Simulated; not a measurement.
# A plane-wave run on TaAl$_{3}$

The input, for the program (plane waves, PAW):

```yaml
crystal:
  lattice:
    - [0.0, 3.83458, 0.0]
    - [3.83458, 0.0, 0.0]
    - [1.91729, 1.91729, -4.262741]
  atoms:
    - { symbol: Ta, position: [0.5, 0.5, 0.0] }
    - { symbol: Al, position: [0.0, 0.0, 0.0] }
    - { symbol: Al, position: [0.75, 0.25, 0.5] }
    - { symbol: Al, position: [0.25, 0.75, 0.5] }
  symmetry: { tolerance: 0.0003 }
kpoints:
  mp_grid: { grid: [10, 10, 10], shift: [0, 0, 0] }
  band_path:
    path:
      - [0.0, 0.0, 0.0]
      - [0.5, 0.5, 0.5]
      - [0.5, 0.5, 0.25]
      - [0.0, 0.5, 0.0]
      - [0.0, 0.0, 0.0]
      - [0.0, 0.0, -0.5]
      - [0.0, 0.39884957, -0.30057521]
      - [0.0, 0.60115043, 0.30057521]
      - [0.0, 0.0, 0.0]
      - [0.5, 0.5, 0.5]
      - [0.39884957, 0.60115043, 0.5]
    npoints: 6
magnetization:
  spin_polarized: false
scf:
  occupations: { method: fermi_dirac }
  lower_state_search: "off"
  max_iter: 200
hamiltonian:
  pseudopotentials: { kind: paw }
  xc: pbe
basis:
  ecutwfc: 420
  fft_grid_basis: typed
output:
  forces: true
  stress: true
  eigenvalues: true
  bader: true
  populations: true
  elf: true
  write_potential: true
  volumetric_format: npy
  dos:
    e_range: [-12, 8]
    de: 0.05
    projected: { site_lists: { Al: [Al], Ta: [Ta] } }
checkpoint:
  read: saved_state
```

The run starts from an earlier solution of this cell. 

Output (shortened):

```
SCF iter   1: F=—  Δρ=9.92e-4  dr2=2.71e-4
SCF iter   2: F=—  Δρ=5.53e-4  dr2=9.32e-5
SCF iter   3: F=—  Δρ=5.29e-5  dr2=2.44e-6
SCF iter   4: F=—  Δρ=2.16e-5  dr2=1.82e-7
SCF iter   5: F=-11546.0226 eV  Δρ=2.86e-6  dr2=3.42e-9
Free energy (F): -11546.0226 eV
Harris-Foulkes:  -11546.0226 eV  (|F-HF|=1.09e-9)
Internal energy: -11545.9994 eV  (E = F + TS)
E sigma→0 (E₀):  -11546.0110 eV
Entropy (-TS):   -0.0231 eV (-5.776 meV/atom)
Fermi energy:    11.9096 eV
--- Per-component energies (eV) ---
  E_band       = -135.3261
  E_kinetic    = 439.5956
  E_local      = -957.4285  (includes V_loc(G=0)·N_el)
  E_nonlocal   = 46.5701
  E_hartree    = 377.5571
  E_xc         = -339.8449
  E_vxc        = -293.7981  (∫ρ·V_xc dr)
  E_paw        = -9799.8437  (= ΣΔE_a)
  E_vpaw       = -125.3793  (= ΣTr[D̂ρ^β])
  E_aug_tail   = 0.0001  (compensation charges beyond the density's cutoff)
  E_ewald      = -1312.6054
  E_smearing   = -0.0231  (= −TS)
--- Stress (GPa, compression-positive) ---
        2.5458       0.0000       0.0000
        0.0000       2.5458       0.0000
        0.0000       0.0000       2.1761
  P = ⅓ Tr σ = 2.4225 GPa (24.225 kbar)
--- Löwdin populations: 4 sites ---
  site symbol       q [e]
     0     Ta     12.9470
     1     Al      2.9183
     2     Al      2.9919
     3     Al      2.9919
  spilling = 0.0069 (of n_electrons = 22.0000)
--- Bader charges: 4 sites ---
  site symbol  charge [e]  shift [e]
     0     Ta     -1.0353     0.0059
     1     Al      0.3858     0.0065
     2     Al      0.3247     0.0003
     3     Al      0.3247     0.0003
```

Origin: a database entry at a rescaled volume.

Cost: the run behind this (4 atoms in its input) took 64 s of wall time on one thread (processor not recorded). The program was a development build.
